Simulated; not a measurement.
## Energy, volume and coordination in RbBr

Computed with DFT PBE, scalar-relativistic, plane waves, PAW. All cells share a 420 eV cutoff and Γ-centred k meshes spaced at most about 0.3 Å⁻¹ (2π included). No spin polarisation.

Temperature and zero-point effects are left out. Rows are sorted by volume; energies count from the lowest form computed. Coordination counts Br atoms around Rb (those within 1.25 times the shortest such distance or 1.15 times the sum of covalent radii).

```csv
row,form,source,atoms,coordination,V (Å³/atom),gap on mesh (eV),ΔE (meV/atom)
1,"caesium chloride type, Pm-3m",Materials Project,2,Rb 8,36.9,3.92,55
2,"tungsten carbide type, P-6m2",invented,2,Rb 6,43.1,3.95,44
3,"rock salt type, Fm-3m",COD,2,Rb 6,43.2,4.19,0
4,Cmcm,invented,4,Rb 6,43.3,4.14,25
5,R3m,invented,2,Rb 4,59.1,4.05,93
6,R-3m,invented,4,Rb 4,68.9,3.96,?
```

The cell of row 6:

```cif
data_structure
_symmetry_space_group_name_H-M 'R-3m:H'
_symmetry_Int_Tables_number 166
_cell_length_a 5.8155
_cell_length_b 5.8155
_cell_length_c 28.2218
_cell_angle_alpha 90.000
_cell_angle_beta 90.000
_cell_angle_gamma 120.000
_cell_volume 826.59
loop_
_atom_site_label
_atom_site_type_symbol
_atom_site_symmetry_multiplicity
_atom_site_Wyckoff_symbol
_atom_site_fract_x
_atom_site_fract_y
_atom_site_fract_z
_atom_site_occupancy
Rb1 Rb 6 c 0.00000 0.00000 0.27381 1
Br1 Br 6 c 0.33333 0.66667 0.06216 1
```

Q: How far above the lowest form does the open row lie?

A: 119 meV/atom, which puts it above row 5, the highest in the table. Counting Br atoms around Rb, row 6 has Rb 4 and the lowest form (row 3) has Rb 6.

The lowest form is a structure that the Crystallography Open Database (COD) lists.

No dispersion correction is applied, so the spacing and binding between layers, chains or molecules are poorly described (R-3m), and this can change margins and order among such cells. Kohn–Sham gaps at this level usually fall short of measured ones. Cells relaxed within their symmetry can be saddle points. Some candidate types were left out of the draw beforehand, so a known form may be missing.
